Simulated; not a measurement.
# NaTiS2: a sweep of the k mesh, part 2 of 2

Aim: hold NaTiS2 and all else fixed and vary the k mesh, to see how far energy and properties move.

DFT PBE; a database cell (COD).

## 6. With k mesh [8, 8, 8]

Contents of input.yaml:

```yaml
crystal:
  lattice:
    - [1.7344995398, 1.0014137762, 6.86]
    - [-1.7344995398, 1.0014137762, 6.86]
    - [0.0, -2.0028275524, 6.86]
  atoms:
    - { symbol: Na, position: [0.5, 0.5, 0.5] }
    - { symbol: Ti, position: [0.0, 0.0, 0.0] }
    - { symbol: S, position: [0.274, 0.274, 0.274] }
    - { symbol: S, position: [0.726, 0.726, 0.726] }
kpoints:
  mp_grid: { grid: [8, 8, 8] }
scf:
  occupations: { method: fermi_dirac, width: 0.08 }
hamiltonian:
  xc: pbe
  pseudopotentials: { kind: all_electron, lapw: { basis_error: 0.001 } }
output:
  forces: true
  stress: true
  eigenvalues: true
```

On the command line:

```sh
dft run input.yaml --threads 1 --pin off --max-ram 4096MiB --backend cpu --events-out ev --progress --plain --runs-dir out
```

The program printed, cut to the lines that bear on the results:

```text
LAPW: plane waves up to 8.426 Å⁻¹, error target 1.0e-3 eV per atom; small_component_spin mean_spin; Na in spheres of 1.293 Å, 9 of its electrons in bands, Dirac shells []; S in spheres of 1.053 Å, 14 of its electrons in bands, Dirac shells []; Ti in spheres of 1.293 Å, 12 of its electrons [...]
Pseudopotentials: kind: all_electron
Pseudopotential: Na, LAPW, valence charge 9, Koelling and Harmon's equation, gaussian nucleus
Pseudopotential: Ti, LAPW, valence charge 12, Koelling and Harmon's equation, gaussian nucleus
Pseudopotential: S, LAPW, valence charge 14, Koelling and Harmon's equation, gaussian nucleus
Functional definition: PBE
[...]
Crystal: 4 atoms, lattice volume = 71.493 Å³
Basis set: ecut = 270.5022402870531 eV, 733 PW (Γ), FFT grids on a1−a3, a2−a3, a3, exchange–correlation at level 2
[...]
the basis was enlarged: its passes take 431.1 KiB over the memory plan, 1 of 1 planned eigensolver slots
[...]
SCF iter  12: F=-49383.480110 eV  HF=-49383.480110 eV  |F-HF|=4.55e-9  |Δ(HF+E_count)|=   2.55e-8  Δρ=6.17e-6  dr2=4.31e-8  ethr=2.82e-10  ⟨swp⟩=2.9  Hψ=5632  notcnv=0
[...]
SCF converged after 12 iterations
Free energy (F): -49383.480110 eV
[...]
E sigma→0 (E₀):  -49383.449307 eV
Entropy (-TS):   -0.061606 eV (-15.402 meV/atom)
Fermi energy:    9.635421 eV
[...]
--- Forces (eV/Å), atoms counted from 1 ---
  atom   1  Na    -0.00000000     0.00000000     0.00000000
  atom   2  Ti     0.00000000     0.00000000     0.00000000
  atom   3  S      0.00000000    -0.00000000    -3.27708608
  atom   4  S      0.00000000     0.00000000     3.27708608
[...]
--- Stress (GPa, compression-positive) ---
       12.046510       0.000000       0.000000
        0.000000      12.046510      -0.000000
        0.000000      -0.000000      11.520102
  P = ⅓ Tr σ = 11.8710 GPa (118.710 kbar)
--- Band table (eV; the first three rows and the last of 65) ---
[...]
```

Wall time 42 s (1 thread of Intel Xeon at 2.70GHz, shared host); peak memory 0.57 GiB.

Result: pressure 11.87 GPa; no gap; largest force 3.277 eV/Å.

## 7. With k mesh [8, 8, 8], PAW files

Changes to input.yaml since step 6:

```diff
@@ -16,3 +16,3 @@
   xc: pbe
-  pseudopotentials: { kind: all_electron, lapw: { basis_error: 0.001 } }
+  pseudopotentials: { kind: paw }
 output:
@@ -21 +21,2 @@
   eigenvalues: true
+  efg: { contact_densities: true }
```

On the command line:

```sh
dft run input.yaml --threads 1 --pin off --max-ram 4096MiB --backend cpu --events-out ev --progress --plain --runs-dir out
```

The program printed:

```text
basis.fft_grid_basis auto: the FFT boxes are laid along the combinations [[1, 0, -1], [0, 1, -1], [0, 0, 1]] of the cell's own vectors, 3.469, 3.469 and 7.146 Å long. The dense box has 24×24×48 points. Along the cell's own vectors, as sized, it would have 48×48×48, 4.00 times as many. Of the 12 symmetry operations that the crystal satisfies within crystal.symmetry.tolerance (time reversal apart; of a slab, those that keep its plane) the dense box along the cell's own vectors carries 12, and the one as laid loses 8 of those. basis.fft_grid_basis: typed keeps the cell's own vectors: state it where this run's energies or levels are differenced outside the engine with another run's, or held beside a run that keeps those vectors.
[... 10 set-up lines as earlier in the session ...]
Crystal: 4 atoms, lattice volume = 71.493 Å³
Basis set: ecut = 420 eV, 1403 PW (Γ), FFT grids on a1−a3, a2−a3, a3, exchange–correlation on 48×48×96 points (8 copies of the dense FFT grid, shifted against one another)
Bands: 21, of which v1, the nominal top of the filled ones, is band 17 counted from 1 (16 counted from 0)
[... 2 set-up lines as earlier in the session ...]
k-points: 65 of 512
[... 10 set-up lines as earlier in the session ...]
SCF iter   1: F=—  HF=-5794.937161 eV  |F-HF|=—  |Δ(HF+E_count)|=         —  Δρ=1.97e-3  dr2=6.93e-3  ethr=1.77e-3  ⟨swp⟩=5.2  Hψ=6673  notcnv=0
preconditioner: auto → LDOS  [metal: Δε(μ)=0.010 eV  Ē_g=7.895 eV  σ=0.080 eV  W_gap=0.03  n_scr=16 (ndim 8)  ℏωp=18.1 eV  f_vac=0.026  D(μ)=3.03/eV (n_scr^D=30)  β→1.0]
SCF iter   2: F=—  HF=-5794.935142 eV  |F-HF|=—  |Δ(HF+E_count)|=   2.02e-3  Δρ=1.43e-3  dr2=1.90e-3  ethr=2.10e-5  ⟨swp⟩=2.0  Hψ=2295  notcnv=0
SCF iter   3: F=—  HF=-5794.934651 eV  |F-HF|=—  |Δ(HF+E_count)|=   4.90e-4  Δρ=3.64e-4  dr2=2.81e-4  ethr=5.75e-6  ⟨swp⟩=2.0  Hψ=1931  notcnv=0
SCF iter   4: F=—  HF=-5794.934614 eV  |F-HF|=—  |Δ(HF+E_count)|=   3.71e-5  Δρ=1.46e-4  dr2=3.75e-5  ethr=8.52e-7  ⟨swp⟩=2.0  Hψ=1741  notcnv=0
SCF iter   5: F=—  HF=-5794.934539 eV  |F-HF|=—  |Δ(HF+E_count)|=   7.56e-5  Δρ=3.99e-5  dr2=2.10e-6  ethr=1.14e-7  ⟨swp⟩=2.0  Hψ=1580  notcnv=0
SCF iter   6: F=-5794.934539 eV  HF=-5794.934539 eV  |F-HF|=2.46e-8  |Δ(HF+E_count)|=   1.64e-7  Δρ=8.52e-6  dr2=6.19e-8  ethr=3.03e-10  ⟨swp⟩=3.7  Hψ=5235  notcnv=0
SCF 1 converged in 6 iterations: F = -5794.934539 eV  dr2 = 6.19e-8
SCF converged after 6 iterations
Free energy (F): -5794.934539 eV
Harris-Foulkes:  -5794.934539 eV  (|F-HF|=2.46e-8)
Internal energy: -5794.872942 eV  (E = F + TS)
E sigma→0 (E₀):  -5794.903740 eV
Entropy (-TS):   -0.061596 eV (-15.399 meV/atom)
Fermi energy:    9.136726 eV
--- Per-component energies (eV) ---
  E_band       = -382.095942
  E_kinetic    = 617.905963
  E_local      = -2705.468903  (includes V_loc(G=0)·N_el)
  E_nonlocal   = 179.306858
  E_hartree    = 1050.255020
  E_xc         = -335.721428
  E_vxc        = -353.705466  (∫ρ·V_xc dr)
  E_paw        = -2511.618005  (= ΣΔE_a)
  E_vpaw       = -220.653803  (= ΣTr[D̂ρ^β])
  E_aug_tail   = 0.000087  (compensation charges beyond the density's cutoff)
  E_ewald      = -2089.532534
  E_smearing   = -0.061596  (= −TS)
  E_closure    = -0.000000  (closes the sum)
  Σ components = -5794.934539   (vs F -5794.934539, Δ=0.00e0)
--- Forces (eV/Å), atoms counted from 1 ---
  atom   1  Na     0.00000000     0.00000000    -0.00000000
  atom   2  Ti     0.00000000     0.00000000     0.00000000
  atom   3  S      0.00000000    -0.00000000    -3.27637918
  atom   4  S      0.00000000     0.00000000     3.27637918
  max |Σ_I F_I| component: 1.33e-15 eV/Å
--- Stress (GPa, compression-positive) ---
       12.030718       0.000000       0.000000
        0.000000      12.030718       0.000000
        0.000000       0.000000      11.506154
  P = ⅓ Tr σ = 11.8559 GPa (118.559 kbar)
--- PAW observables at the nuclei: V_zz in 10²¹ V/m², potentials from the cell's mean, atoms counted from 1 ---
  atom   1  Na V_zz =    -0.781432   η = 0.0000   by run symmetry: allowed
            electrostatic potential = -979.237199 V   contact ρ = 5904.721940 e/Å³
  atom   2  Ti V_zz =    -1.529760   η = 0.0000   by run symmetry: allowed
            electrostatic potential = -2526.343907 V   contact ρ = 56785.209893 e/Å³
  atom   3  S  V_zz =    +0.409097   η = 0.0000   by run symmetry: allowed
            electrostatic potential = -1634.190565 V   contact ρ = 19765.224478 e/Å³
  atom   4  S  V_zz =    +0.409097   η = 0.0000   by run symmetry: allowed
            electrostatic potential = -1634.190565 V   contact ρ = 19765.224478 e/Å³
--- Band table (eV; the first three rows and the last of 65) ---
  k-point 0: bands = ["-48.5074", "-44.1295", "-24.8302", "-24.8302", "-24.7329", "-16.0399", "-16.0399", "-16.0177", "-6.0205", "-4.2093", "2.5684", "4.6016", "4.6016", "6.6057", "7.7062", "7.7062", "8.9920", "8.9920", "9.2398", "11.4578", "12.5002"]
  k-point 1: bands = ["-48.5057", "-44.1290", "-24.8511", "-24.8348", "-24.7288", "-16.0486", "-16.0419", "-16.0160", "-5.8323", "-4.1922", "2.7875", "4.1566", "4.6910", "6.5785", "6.9816", "7.1720", "9.1419", "9.4789", "9.5183", "11.5631", "11.9548"]
  k-point 2: bands = ["-48.5016", "-44.1277", "-24.9013", "-24.8458", "-24.7189", "-16.0694", "-16.0467", "-16.0119", "-5.3297", "-4.1561", "3.2979", "3.6063", "4.8970", "4.9028", "6.4852", "6.9979", "8.9919", "10.0324", "10.0590", "11.0887", "12.1478"]
  k-point 64: bands = ["-48.5074", "-44.1295", "-24.8302", "-24.8302", "-24.7329", "-16.0399", "-16.0399", "-16.0179", "-5.9743", "-4.3051", "3.1280", "4.6074", "4.6074", "5.3579", "7.6798", "7.6798", "8.9954", "8.9954", "10.2123", "11.6356", "12.5538"]
```

Wall time 6.2 s (1 thread of Intel Xeon at 2.70GHz, shared host); peak memory 0.45 GiB.

Result: pressure 11.86 GPa; no gap; largest force 3.276 eV/Å; Vzz Na1 -0.78 (η = 0.00), Ti2 -1.53 (η = 0.00), S3 0.41 (η = 0.00) (10²¹ V/m²).

## 8. With k mesh [15, 15, 15]

Changes to input.yaml since step 7:

```diff
@@ -11,3 +11,3 @@
 kpoints:
-  mp_grid: { grid: [8, 8, 8] }
+  mp_grid: { grid: [15, 15, 15] }
 scf:
@@ -16,3 +16,3 @@
   xc: pbe
-  pseudopotentials: { kind: paw }
+  pseudopotentials: { kind: all_electron, lapw: { basis_error: 0.001 } }
 output:
@@ -21,2 +21 @@
   eigenvalues: true
-  efg: { contact_densities: true }
```

On the command line:

```sh
dft run input.yaml --threads 1 --pin off --max-ram 4096MiB --backend cpu --events-out ev --progress --plain --runs-dir out
```

The program printed, cut to the lines that bear on the results:

```text
LAPW: plane waves up to 8.426 Å⁻¹, error target 1.0e-3 eV per atom; small_component_spin mean_spin; Na in spheres of 1.293 Å, 9 of its electrons in bands, Dirac shells []; S in spheres of 1.053 Å, 14 of its electrons in bands, Dirac shells []; Ti in spheres of 1.293 Å, 12 of its electrons [...]
[... 5 set-up lines as earlier in the session ...]
[...]
Crystal: 4 atoms, lattice volume = 71.493 Å³
Basis set: ecut = 270.5022402870531 eV, 733 PW (Γ), FFT grids on a1−a3, a2−a3, a3, exchange–correlation at level 2
[...]
the basis was enlarged: its passes take 399.7 KiB over the memory plan, 1 of 1 planned eigensolver slots
[...]
SCF iter  12: F=-49383.477819 eV  HF=-49383.477819 eV  |F-HF|=5.13e-9  |Δ(HF+E_count)|=   2.45e-8  Δρ=6.10e-6  dr2=4.22e-8  ethr=2.80e-10  ⟨swp⟩=2.9  Hψ=29800  notcnv=0
[...]
SCF converged after 12 iterations
Free energy (F): -49383.477819 eV
[...]
E sigma→0 (E₀):  -49383.446698 eV
Entropy (-TS):   -0.062243 eV (-15.561 meV/atom)
Fermi energy:    9.638945 eV
[...]
--- Forces (eV/Å), atoms counted from 1 ---
  atom   1  Na     0.00000000     0.00000000     0.00000000
  atom   2  Ti    -0.00000000    -0.00000000     0.00000000
  atom   3  S      0.00000000    -0.00000000    -3.29471199
  atom   4  S      0.00000000     0.00000000     3.29471199
[...]
--- Stress (GPa, compression-positive) ---
       12.024460       0.000000      -0.000000
        0.000000      12.024460      -0.000000
       -0.000000      -0.000000      11.644378
  P = ⅓ Tr σ = 11.8978 GPa (118.978 kbar)
--- Band table (eV; the first three rows and the last of 344) ---
[...]
```

It took 3.1 min on 1 thread of Intel Xeon at 2.70GHz, shared host; peak memory 1.9 GiB.

Result: pressure 11.90 GPa; no gap; largest force 3.295 eV/Å.

## 9. With k mesh [15, 15, 15], PAW files

Changes to input.yaml since step 8:

```diff
@@ -16,3 +16,3 @@
   xc: pbe
-  pseudopotentials: { kind: all_electron, lapw: { basis_error: 0.001 } }
+  pseudopotentials: { kind: paw }
 output:
@@ -21 +21,2 @@
   eigenvalues: true
+  efg: { contact_densities: true }
```

On the command line:

```sh
dft run input.yaml --threads 1 --pin off --max-ram 4096MiB --backend cpu --events-out ev --progress --plain --runs-dir out
```

The program printed:

```text
basis.fft_grid_basis auto: the FFT boxes are laid along the combinations [[1, 0, -1], [0, 1, -1], [0, 0, 1]] of the cell's own vectors, 3.469, 3.469 and 7.146 Å long. The dense box has 24×24×48 points. Along the cell's own vectors, as sized, it would have 48×48×48, 4.00 times as many. Of the 12 symmetry operations that the crystal satisfies within crystal.symmetry.tolerance (time reversal apart; of a slab, those that keep its plane) the dense box along the cell's own vectors carries 12, and the one as laid loses 8 of those. basis.fft_grid_basis: typed keeps the cell's own vectors: state it where this run's energies or levels are differenced outside the engine with another run's, or held beside a run that keeps those vectors.
[... 10 set-up lines as earlier in the session ...]
Crystal: 4 atoms, lattice volume = 71.493 Å³
Basis set: ecut = 420 eV, 1403 PW (Γ), FFT grids on a1−a3, a2−a3, a3, exchange–correlation on 48×48×96 points (8 copies of the dense FFT grid, shifted against one another)
Bands: 21, of which v1, the nominal top of the filled ones, is band 17 counted from 1 (16 counted from 0)
[... 2 set-up lines as earlier in the session ...]
k-points: 344 of 3375
[... 10 set-up lines as earlier in the session ...]
SCF iter   1: F=—  HF=-5794.934959 eV  |F-HF|=—  |Δ(HF+E_count)|=         —  Δρ=1.99e-3  dr2=7.62e-3  ethr=1.77e-3  ⟨swp⟩=5.3  Hψ=35540  notcnv=0
preconditioner: auto → LDOS  [metal: Δε(μ)=0.003 eV  Ē_g=7.902 eV  σ=0.080 eV  W_gap=0.01  n_scr=16 (ndim 8)  ℏωp=18.1 eV  f_vac=0.026  D(μ)=3.01/eV (n_scr^D=30)  β→1.0]
SCF iter   2: F=—  HF=-5794.932912 eV  |F-HF|=—  |Δ(HF+E_count)|=   2.05e-3  Δρ=1.46e-3  dr2=2.12e-3  ethr=2.31e-5  ⟨swp⟩=2.0  Hψ=12085  notcnv=0
SCF iter   3: F=—  HF=-5794.932359 eV  |F-HF|=—  |Δ(HF+E_count)|=   5.54e-4  Δρ=3.67e-4  dr2=2.73e-4  ethr=6.43e-6  ⟨swp⟩=2.0  Hψ=10192  notcnv=0
SCF iter   4: F=—  HF=-5794.932324 eV  |F-HF|=—  |Δ(HF+E_count)|=   3.46e-5  Δρ=1.41e-4  dr2=3.41e-5  ethr=8.28e-7  ⟨swp⟩=2.0  Hψ=9264  notcnv=0
SCF iter   5: F=—  HF=-5794.932248 eV  |F-HF|=—  |Δ(HF+E_count)|=   7.60e-5  Δρ=3.73e-5  dr2=1.70e-6  ethr=1.03e-7  ⟨swp⟩=2.0  Hψ=8403  notcnv=0
SCF iter   6: F=-5794.932248 eV  HF=-5794.932248 eV  |F-HF|=1.95e-8  |Δ(HF+E_count)|=   1.11e-7  Δρ=7.85e-6  dr2=5.03e-8  ethr=3.03e-10  ⟨swp⟩=3.6  Hψ=27820  notcnv=0
SCF 1 converged in 6 iterations: F = -5794.932248 eV  dr2 = 5.03e-8
SCF converged after 6 iterations
Free energy (F): -5794.932248 eV
Harris-Foulkes:  -5794.932248 eV  (|F-HF|=1.95e-8)
Internal energy: -5794.870009 eV  (E = F + TS)
E sigma→0 (E₀):  -5794.901128 eV
Entropy (-TS):   -0.062240 eV (-15.560 meV/atom)
Fermi energy:    9.140235 eV
--- Per-component energies (eV) ---
  E_band       = -382.120753
  E_kinetic    = 617.914493
  E_local      = -2705.438828  (includes V_loc(G=0)·N_el)
  E_nonlocal   = 179.301273
  E_hartree    = 1050.226246
  E_xc         = -335.725917
  E_vxc        = -353.711097  (∫ρ·V_xc dr)
  E_paw        = -2511.614830  (= ΣΔE_a)
  E_vpaw       = -220.648150  (= ΣTr[D̂ρ^β])
  E_aug_tail   = 0.000087  (compensation charges beyond the density's cutoff)
  E_ewald      = -2089.532534
  E_smearing   = -0.062240  (= −TS)
  E_closure    = -0.000000  (closes the sum)
  Σ components = -5794.932248   (vs F -5794.932248, Δ=0.00e0)
--- Forces (eV/Å), atoms counted from 1 ---
  atom   1  Na     0.00000000     0.00000000     0.00000000
  atom   2  Ti    -0.00000000     0.00000000    -0.00000000
  atom   3  S      0.00000000    -0.00000000    -3.29398681
  atom   4  S      0.00000000     0.00000000     3.29398681
  max |Σ_I F_I| component: 4.44e-16 eV/Å
--- Stress (GPa, compression-positive) ---
       12.008951       0.000000       0.000000
        0.000000      12.008951       0.000000
        0.000000       0.000000      11.630116
  P = ⅓ Tr σ = 11.8827 GPa (118.827 kbar)
--- PAW observables at the nuclei: V_zz in 10²¹ V/m², potentials from the cell's mean, atoms counted from 1 ---
  atom   1  Na V_zz =    -0.783332   η = 0.0000   by run symmetry: allowed
            electrostatic potential = -979.236578 V   contact ρ = 5904.718883 e/Å³
  atom   2  Ti V_zz =    -1.508269   η = 0.0000   by run symmetry: allowed
            electrostatic potential = -2526.341698 V   contact ρ = 56785.254934 e/Å³
  atom   3  S  V_zz =    +0.402774   η = 0.0000   by run symmetry: allowed
            electrostatic potential = -1634.192805 V   contact ρ = 19765.214937 e/Å³
  atom   4  S  V_zz =    +0.402774   η = 0.0000   by run symmetry: allowed
            electrostatic potential = -1634.192805 V   contact ρ = 19765.214937 e/Å³
--- Band table (eV; the first three rows and the last of 344) ---
  k-point 0: bands = ["-48.5109", "-44.1297", "-24.8329", "-24.8329", "-24.7375", "-16.0400", "-16.0400", "-16.0178", "-6.0205", "-4.2086", "2.5687", "4.6008", "4.6008", "6.6060", "7.7068", "7.7068", "8.9896", "8.9896", "9.2385", "11.4580", "12.4996"]
  k-point 1: bands = ["-48.5104", "-44.1295", "-24.8391", "-24.8343", "-24.7363", "-16.0426", "-16.0406", "-16.0173", "-5.9659", "-4.2034", "2.6323", "4.4451", "4.6273", "6.7486", "7.3032", "7.5083", "9.0968", "9.1892", "9.2984", "11.5721", "12.1630"]
  k-point 2: bands = ["-48.5090", "-44.1291", "-24.8566", "-24.8381", "-24.7329", "-16.0498", "-16.0423", "-16.0159", "-5.8071", "-4.1893", "2.8169", "4.1113", "4.7018", "6.4655", "7.0105", "7.1216", "9.1372", "9.5100", "9.5633", "11.5175", "11.9796"]
  k-point 343: bands = ["-48.5104", "-44.1295", "-24.8391", "-24.8343", "-24.7363", "-16.0426", "-16.0406", "-16.0176", "-5.9208", "-4.2951", "3.1806", "4.3366", "4.6332", "5.6464", "7.2849", "7.4864", "9.0838", "9.1880", "10.2677", "11.6405", "12.2804"]
```

Wall time 22 s (1 thread of Intel Xeon at 2.70GHz, shared host); peak memory 0.71 GiB.

Read from it: pressure 11.88 GPa; no gap; largest force 3.294 eV/Å; Vzz Na1 -0.78 (η = 0.00), Ti2 -1.51 (η = 0.00), S3 0.40 (η = 0.00) (10²¹ V/m²).

## 10. The sweep in one table

| k mesh | energy from the last row of the method (meV/atom) | pressure (GPa) | largest force (eV/Å) | Vzz Na1 (10²¹ V/m²) | Vzz Ti2 (10²¹ V/m²) | Vzz S3 (10²¹ V/m²) | SCF cycles, all passes | time |
| --- | --- | --- | --- | --- | --- | --- | --- | --- |
| 3×3×3, LAPW | 3.99 | 12.18 | 3.279 | – | – | – | 12 | 6.5 s |
| 3×3×3, PAW | 3.98 | 12.16 | 3.278 | -0.81 | -0.22 | 1.91 | 7 | 2.9 s |
| 6×6×6, LAPW | -2.58 | 11.89 | 3.236 | – | – | – | 12 | 21 s |
| 6×6×6, PAW | -2.58 | 11.88 | 3.235 | -0.79 | -1.55 | 0.56 | 6 | 5.5 s |
| 8×8×8, LAPW | -0.65 | 11.87 | 3.277 | – | – | – | 12 | 42 s |
| 8×8×8, PAW | -0.65 | 11.86 | 3.276 | -0.78 | -1.53 | 0.41 | 6 | 6.2 s |
| 15×15×15, LAPW | 0.00 | 11.90 | 3.295 | – | – | – | 12 | 3.1 min |
| 15×15×15, PAW | 0.00 | 11.88 | 3.294 | -0.78 | -1.51 | 0.40 | 6 | 22 s |

Energies are those extrapolated to zero smearing.

## 11. Results

This closing draws on all 2 parts.

```
                              quantity               value
energy error of the loosest run (LAPW)        4.0 meV/atom
                within 1 meV/atom from        k mesh 8×8×8
    pressure, lowest to highest (LAPW)  11.87 to 12.18 GPa
```

In words: At the loosest setting in the table the energy misses the tightest run by 4.0 meV/atom; from k mesh 8×8×8 on, all lie within 1 meV/atom of it. Without a gap the Fermi surface must be resolved, so the energy converges slowly and unevenly with the mesh. The pressure spans 0.31 GPa (LAPW). The tightest run took 3.1 min against 6.5 s for the loosest. NaTiS2 has an odd count of electrons, so a run without spin can force a false metal and spoil its energy.
